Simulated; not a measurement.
Crystal: YSb.

```
CELL_PARAMETERS angstrom
0.00000 3.09500 3.09500
3.09500 0.00000 3.09500
3.09500 3.09500 0.00000
ATOMIC_POSITIONS crystal
Sb 0.00000 0.00000 0.00000
Y 0.50000 0.50000 0.50000
```

* Program: an electronic-structure code
* Task: relaxation of cell and atoms
* Functional: RPBE
* Dispersion: D3(BJ)
* Potentials or basis: all-electron LAPW, scalar-relativistic
* Basis error allowed: 0.001 eV/atom
* k mesh: 8 × 8 × 8
* Occupations: fermi-dirac, width 0.05 eV
* Spin: no spin polarisation

At the start: volume 29.65 Å³/atom.

Question: Where does the relaxation end?

Answer: Over 6 steps the energy falls by 378.8 meV/atom and the volume is 23.19 Å³/atom (-21.8 %); space group Fm-3m (No. 225, to 0.05 Å).

Step by step:
```csv
step,energy change (eV),largest force (eV/Å),volume (Å³)
1,0.0000,0.0000,59.29
2,-0.6312,0.0000,51.04
3,-0.7289,0.0000,44.38
4,-0.7570,0.0000,46.66
5,-0.7576,0.0000,46.39
6,-0.7576,0.0000,46.39
```

Final structure:
```xyz
2
Lattice="0.0000 2.8518 2.8518 2.8518 0.0000 2.8518 2.8518 2.8518 0.0000" Properties=species:S:1:pos:R:3 pbc="T T T"
Sb    0.0000    0.0000    0.0000
Y     2.8518    2.8518    2.8518
```

Caveat: the volume moved by over 15 %; the volume moved by -22 % from the deposited cell, more than functionals usually miss.

Cost: the RPBE+D3(BJ) cell relaxation behind this (2 atoms in its input) took 54 s of wall time on one thread of Arm Neoverse N1, with a peak memory of 0.31 GiB. The command was `dft run input.yaml --threads 1 --pin off --max-ram 3072MiB --backend cpu --events-out ev --progress --plain --runs-dir out`. The host was shared, and the program was a development build.
